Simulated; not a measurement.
Input deck for the program, then the block of the output on the nuclei.

The start is an entry of the Crystallography Open Database (COD).

```yaml
crystal:
  lattice:
    - [5.065, -3.975, 0.0]
    - [5.065, 3.975, 0.0]
    - [-1.5672064538, 0.0, 17.5602039832]
  atoms:
    - { symbol: K, position: [0.5432, 0.7746, 0.2048] }
    - { symbol: K, position: [0.2254, 0.4568, 0.2952] }
    - { symbol: K, position: [0.4568, 0.2254, 0.7952] }
    - { symbol: K, position: [0.7746, 0.5432, 0.7048] }
    - { symbol: Sb, position: [0.8831, 0.1313, 0.1193] }
    - { symbol: Sb, position: [0.8687, 0.1169, 0.3807] }
    - { symbol: Sb, position: [0.1169, 0.8687, 0.8807] }
    - { symbol: Sb, position: [0.1313, 0.8831, 0.6193] }
    - { symbol: Sb, position: [0.6465, 0.6963, 0.4678] }
    - { symbol: Sb, position: [0.3037, 0.3535, 0.0322] }
    - { symbol: Sb, position: [0.3535, 0.3037, 0.5322] }
    - { symbol: Sb, position: [0.6963, 0.6465, 0.9678] }
    - { symbol: S, position: [0.5125, 0.2589, 0.1555] }
    - { symbol: S, position: [0.7411, 0.4875, 0.3445] }
    - { symbol: S, position: [0.4875, 0.7411, 0.8445] }
    - { symbol: S, position: [0.2589, 0.5125, 0.6555] }
    - { symbol: S, position: [0.0068, 0.9932, 0.25] }
    - { symbol: S, position: [0.9932, 0.0068, 0.75] }
    - { symbol: S, position: [0.3205, 0.7267, 0.0393] }
    - { symbol: S, position: [0.2733, 0.6795, 0.4607] }
    - { symbol: S, position: [0.6795, 0.2733, 0.9607] }
    - { symbol: S, position: [0.7267, 0.3205, 0.5393] }
    - { symbol: S, position: [0.9753, 0.4793, 0.1289] }
    - { symbol: S, position: [0.5207, 0.0247, 0.3711] }
    - { symbol: S, position: [0.0247, 0.5207, 0.8711] }
    - { symbol: S, position: [0.4793, 0.9753, 0.6289] }
kpoints:
  mp_grid: { grid: [5, 5, 2] }
scf:
  occupations: { method: fermi_dirac, width: 0.02 }
hamiltonian:
  xc: pbe
  pseudopotentials: { kind: paw }
output:
  forces: true
  stress: true
  populations: true
  efg:
    quadrupole_moments_barn: { K: 0.0603, Sb: -0.543, S: -0.0694 }
    contact_densities: true
relax:
  f_tol: 0.02
  max_steps: 60
```

```sh
dft run input.yaml --threads 4 --pin off --max-ram 8192MiB --backend cpu --events-out ev --progress --plain --runs-dir out
```

The run relaxes the ions first, and the block belongs to the relaxed positions.

Of the output, the block on the nuclei alone is shown; the set-up, the SCF iterations, energies, forces and stress are cut. One atom of each set with nearly equal values is shown.

```
--- PAW observables at the nuclei: V_zz in 10²¹ V/m², potentials from the cell's mean, atoms counted from 1 ---
  atom   1  K  V_zz =    +1.665562   η = 0.4286   by run symmetry: allowed   C_q = +2.4285 MHz
            electrostatic potential = -2066.050554 V   contact ρ = 34767.279344 e/Å³
  atom   5  Sb V_zz =   -21.786851   η = 0.4620   by run symmetry: allowed   C_q = +286.0544 MHz
            electrostatic potential = -8404.375954 V   contact ρ = 1350150.518828 e/Å³
  atom   9  Sb V_zz =   -21.488853   η = 0.1508   by run symmetry: allowed   C_q = +282.1418 MHz
            electrostatic potential = -8404.314053 V   contact ρ = 1350160.344909 e/Å³
  atom  13  S  V_zz =   -13.124584   η = 0.6359   by run symmetry: allowed   C_q = +22.0242 MHz
            electrostatic potential = -1632.466837 V   contact ρ = 19769.986783 e/Å³
  atom  17  S  V_zz =   +13.687191   η = 0.6568   by run symmetry: allowed   C_q = -22.9683 MHz
            electrostatic potential = -1632.777013 V   contact ρ = 19769.821127 e/Å³
  atom  19  S  V_zz =   +11.233392   η = 0.6655   by run symmetry: allowed   C_q = -18.8506 MHz
            electrostatic potential = -1632.629468 V   contact ρ = 19770.611656 e/Å³
  atom  23  S  V_zz =   +10.744623   η = 0.9088   by run symmetry: allowed   C_q = -18.0304 MHz
            electrostatic potential = -1632.696851 V   contact ρ = 19770.588165 e/Å³
```

The relaxation (4 steps) took 2 min of wall time (7.8 min of CPU time) and 3.2 GiB at its peak, on 4 threads of Arm Neoverse V2 (aarch64; 8 cores open to the job, memory cap 8.0 GiB, no GPU), a shared host with a load of 0.6 a core.

Without spin–orbit coupling (the program notes it for Sb) the gradients can shift by some per cent, and by up to a factor of two, as the program warns. With these PAW files V_zz is typically within 2 to 3 % of all-electron values, but misses above 10 % occur on Sb.
